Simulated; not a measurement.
**YSe: compression at zero temperature**

An exercise on one series of results from a longer session: the logs are not shown, and one member is left open.

Method: DFT PBEsol, scalar-relativistic, plane waves, PAW.

1 further run of the same task is left out (set aside as unsound or not needed).

**The system as given**

It takes space group Fm-3m (No. 225, cubic). Conventional cell: a = 5.689 Å, b = 5.689 Å, c = 5.689 Å, α = 90.00°, β = 90.00°, γ = 90.00°. Y (site symmetry m-3m) has 6 Se at 2.84 Å as nearest neighbours. Se (site symmetry m-3m) is surrounded by 6 Y at 2.84 Å.

Coordinates:

```
Y Se
1.0
     0.00000    2.84449    2.84449
     2.84449    0.00000    2.84449
     2.84449    2.84449    0.00000
Y Se
1 1
Direct
  0.00000 0.00000 0.00000
  0.50000 0.50000 0.50000
```

It is the result of an earlier relaxation at this level (volume 23.02 Å³/atom; gap on the mesh: none (metal)).

The first run:

Contents of input.yaml:

```yaml
crystal:
  lattice:
    - [0.0, 2.862877745, 2.862877745]
    - [2.862877745, 0.0, 2.862877745]
    - [2.862877745, 2.862877745, 0.0]
  atoms:
    - { symbol: "Y", position: [0.0, 0.0, 0.0] }
    - { symbol: Se, position: [0.5, 0.5, 0.5] }
basis:
  ecutwfc: 420
kpoints:
  mp_grid: { grid: [12, 12, 12] }
hamiltonian:
  xc: pbesol
scf:
  occupations: { method: gaussian, width: 0.1 }
output:
  forces: true
  stress: true
  eigenvalues: true
relax:
  adjacent_minimum: "off"
  f_tol: 0.008
  max_steps: 50
  cell: { stress_tol: 0.08, p_target: -2.0 }
```

Steps of the session up to this table: Relaxing at -2 GPa; Target pressure 2 GPa; Target pressure 5 GPa; Target pressure 10 GPa; Target pressure 20 GPa; Target pressure 40 GPa.

One of the session's tables, all rows but one given; the rest of the session is left out.

Lengths are those of the vectors of the cell that was run:

```
P (GPa)  V (Å³/atom)  a (Å)  b (Å)  c (Å)  ΔH (eV/atom)
     -2        23.58  4.056  4.056  4.056        -0.291
      0        23.02  4.023  4.023  4.023         0.000
      2        22.52  3.994  3.994  3.994         0.284
      5        21.87  3.955  3.955  3.955         0.699
     10            ?      ?      ?      ?             ?
     20        19.60  3.813  3.813  3.813         2.636
     40        17.74  3.688  3.688  3.688         4.957
```

Estimate the missing values for P (GPa) = 10.

Worked estimate for «V (Å³/atom)». A straight line through the neighbours (5, 21.87) and (20, 19.60) gives 21.87 + (19.60 − 21.87) × (10 − 5) / (20 − 5) = 21.11; a parabola fitted to 4 rows on both sides gives 21.05.

The run gave: V (Å³/atom): 20.96; a (Å): 3.899; b (Å): 3.899; c (Å): 3.899; ΔH (eV/atom): 1.367. In «V (Å³/atom)» the line misses by +0.15 and the parabola by +0.09.

ΔH is E + PV over the energy at zero pressure; a, b and c are the vectors of the computed cell. 

Limits of these values: Other structures may take over in this range; these runs cannot find them. Spin polarisation is off in the runs that give these values; a magnetic solution could lie lower.

Cost: 7 timed runs behind this (inputs of 2 atoms) took 8.1 to 20 s of wall time each (median 9.1 s), on one thread of Arm Neoverse V1 (where recorded). Among them: PBEsol cell relaxation, 20 s. Launch command of the longest: `dft run input.yaml --threads 1 --pin off --max-ram 2560MiB --backend cpu --events-out ev --progress --plain --runs-dir out`. Some hosts were shared, so the times are rough. The program was a development build.
